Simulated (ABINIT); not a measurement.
Runs of ABINIT 10.8.3 (patched build) on InP. Symmetry: P6_3mc, No. 186, hexagonal system. The conventional cell has a = 4.168 Å, b = 4.168 Å, c = 6.840 Å, α = 90.00°, β = 90.00°, γ = 120.00°. In (site symmetry 3m) has 4 P at 2.55 to 2.56 Å as nearest neighbours. Around P (site symmetry 3m) lie 4 In at 2.55 to 2.56 Å. Measurements of this composition are mostly on another form, of space group No. 216.

| task | level | k mesh | gap on the mesh (eV) | largest force (eV/Å) |
| --- | --- | --- | --- | --- |
| single point | PBEsol | 9 × 9 × 5 | (a) | - |
| band structure | revPBE | 7 × 7 × 4 | 0.74 | - |
| band structure | PBEsol | 7 × 7 × 4 | 0.54 | - |
| band structure | rPW86PBE | 7 × 7 × 4 | 0.54 | 0.01 |
| band structure | BLYP | 7 × 7 × 4 | 0.52 | 0.01 |
| single point | PBEsol | 6 × 6 × 3 | 0.54 | - |
| band structure | WC | 7 × 7 × 4 | 0.51 | - |

Alike in all rows: potentials or basis JTH PAW PBE v2.0; no spin polarisation; cell as given; cutoff (eV) 544; smearing fermi-dirac 0.05 eV.

Task: Fill in the values left out.

Result: (a) 0.55.

Caveats: the PAW data sets were made with another functional, which shifts forces and pressure a little; spin-orbit coupling is left out, which moves the levels of the heavy elements.

A k mesh can miss the band edges, and the runs leave out spin-orbit coupling on In.

Runs at the PBE level aren't shown here.

Wall time of the runs with 4 atoms in the input: PBEsol single point (2 runs), 42 to 92 s each; BLYP band structure, 2.3 min; rPW86PBE band structure, 2.8 min; PBEsol band structure, 2.8 min; WC band structure, 3.2 min; revPBE band structure, 3.3 min. They ran on one thread of Arm Neoverse V1. Launch command: `abinit run.abi > log 2>&1`. This isn't a like-for-like benchmark. The hosts were shared, so the times are rough.
